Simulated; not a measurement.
The system is AlNi3.

```
CELL_PARAMETERS angstrom
3.52305 0.00000 0.00000
0.00000 3.52305 0.00000
0.00000 0.00000 3.52305
ATOMIC_POSITIONS crystal
Ni 0.50000 0.50000 0.00000
Ni 0.50000 0.00000 0.50000
Ni 0.00000 0.50000 0.50000
Al 0.00000 0.00000 0.00000
```

The cell is a database's computed one.

Program: an electronic-structure code. Alike in all runs: potentials or basis built-in PAW; spin collinear, ferromagnetic start; cell as given; cutoff (eV) 420; smearing fermi-dirac 0.05 eV.

Problem. Order these runs on this cell by their pressure, lowest first.
A. level RPBE; k mesh 8 × 8 × 8; points for each segment of the path 14
B. level PBE+U; U Ni d U = 8 eV; k mesh 6 × 6 × 6; hubbard projectors ortho-atomic (the default); double counting fll (the default)
C. level BLYP; k mesh 8 × 8 × 8; points for each segment of the path 14
D. level PBE+U; U Ni d U = 5 eV; k mesh 6 × 6 × 6; hubbard projectors ortho-atomic (the default); double counting fll (the default)
E. level PBEsol; k mesh 8 × 8 × 8; points for each segment of the path 14

Solution. E (-0.7 GPa), D (7.7 GPa), A (12.3 GPa), C (14.6 GPa), B (32.1 GPa).

Caveats: the PAW data sets come from PBE, with cores solved anew for the run's functional, which leaves a small shift of forces and pressure (some runs); the magnetic or orbital state may not be the lowest (some runs); the U is typed as a test and isn't derived for this compound (some runs); the density of states is complete only up to the lowest level of the last band computed (some runs); the potentials were made for another functional, which shifts forces and pressure (some runs); the pressure on the cell as given is tens of GPa (some runs).

Not every run made on this cell is shown here.

Run times: 5 timed runs behind this (inputs of 4 atoms) took 3.5 s to 3.6 min of wall time each (median 11 s), on 2 threads of various AMD EPYC, Arm Neoverse and Intel Xeon processors. For example: BLYP band structure, 3.5 s; PBEsol band structure, 5.5 s; RPBE band structure, 11 s. Launch command: `dft run input.yaml --threads 2 --pin off --max-ram 5632MiB --backend cpu --events-out ev --progress --plain --runs-dir out`. This isn't a like-for-like benchmark. The hosts were shared, so the times are rough. The program was a development build.
